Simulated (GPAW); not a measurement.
Crystal: SnSeS.

```
Sn Se S
1.0
     3.76020    0.00000    0.00000
    -1.88010    3.25643    0.00000
     0.00000    0.00000    6.36403
Sn Se S
1 1 1
Direct
  0.33333 0.66667 0.00765
  0.00000 0.00000 0.75771
  0.66667 0.33333 0.23464
```

The cell comes from a database or a generator and needn't be the stable form of this composition.

```yaml
Program: GPAW 26.7.0
Task: single point
Functional: PBE
Potentials_or_basis: GPAW PAW data sets (gpaw-data 1.2.1)
Cutoff: 600 eV
Basis: pw
k_mesh: 8 × 8 × 4
Occupations: fermi-dirac, width 0.05 eV
Spin: no spin polarisation
```

On this cell: pressure 1.7 GPa; largest force 0.230 eV/Å; band gap on the k mesh 1.01 eV, indirect (least direct gap 1.41 eV).

The same run follows on a disturbed copy (atoms moved at random, drawn with an rms of 0.05 Å):

```
Sn Se S
1.0
     3.76020    0.00000    0.00000
    -1.88010    3.25643    0.00000
     0.00000    0.00000    6.36403
Sn Se S
1 1 1
Direct
  0.32492 0.64884 0.00500
  0.00258 0.00641 0.75804
  0.65970 0.32784 0.23482
```

Question: What does the disturbed cell give?

Answer: The energy moves by +5.9 meV/atom; pressure 1.9 GPa; largest force 0.536 eV/Å; band gap on the k mesh 0.95 eV, indirect (least direct gap 1.39 eV).

Forces in eV/Å, atoms in the order of the input:
```
Sn  -0.062  0.389  0.357
Se   0.001 -0.318 -0.432
S    0.061 -0.071  0.076
```

Stress tensor (GPa, compression positive):
```
1.48 0.00 0.17
0.00 2.04 0.77
0.17 0.77 2.21
```

Caveats: spin-orbit coupling is left out, which moves the levels of the heavy elements; this functional lacks dispersion, which binds the layers, so the pressure and a relaxed spacing across them are unreliable (some runs).

A k mesh can miss the band edges.

Time and hardware: of two timed runs behind this (PBE single point; inputs of 3 atoms), the shorter took 48 s of wall time and the longer 2.8 min, on one thread of Arm Neoverse V1. The hosts were shared with other jobs, which can slow a run.
